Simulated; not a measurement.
**TiSe: the effect of functional**

TiSe:

```xyz
4
Lattice="3.5590 0.0000 0.0000 -1.7795 3.0822 0.0000 0.0000 0.0000 6.2200" Properties=species:S:1:pos:R:3 pbc="T T T"
Se    1.7795    1.0274    4.6650
Se    0.0000    2.0548    1.5550
Ti    0.0000    0.0000    3.1100
Ti    0.0000    0.0000    0.0000
```

Alike in all runs:

| Quantity | Value |
| --- | --- |
| Program | unnamed code |
| Task | band structure |
| Potentials or basis | all-electron LAPW, scalar-relativistic |
| Cutoff | 246 eV (chosen from the basis error) |
| Basis error allowed | 0.002 eV/atom |
| k mesh | 9 × 9 × 5 |
| Occupations | fermi-dirac, width 0.05 eV |
| Spin | no spin polarisation |

One run gave: pressure 3.7 GPa. Which functional did it use?
A. PBEsol
B. r2SCAN
C. LDA

B.

| functional | pressure (GPa) |
| --- | --- |
| PBEsol | -0.7 |
| LDA | -4.0 |
| r2SCAN | 3.7 |

Wall times with 4 atoms in the input: LDA band structure, 6.8 s; PBEsol band structure, 6.9 s; r2SCAN band structure, 7.9 s. They ran on 2 threads of AMD EPYC 9R45 (Zen 5). This isn't a like-for-like benchmark. The hosts were shared, so the times are rough. The program was a development build.
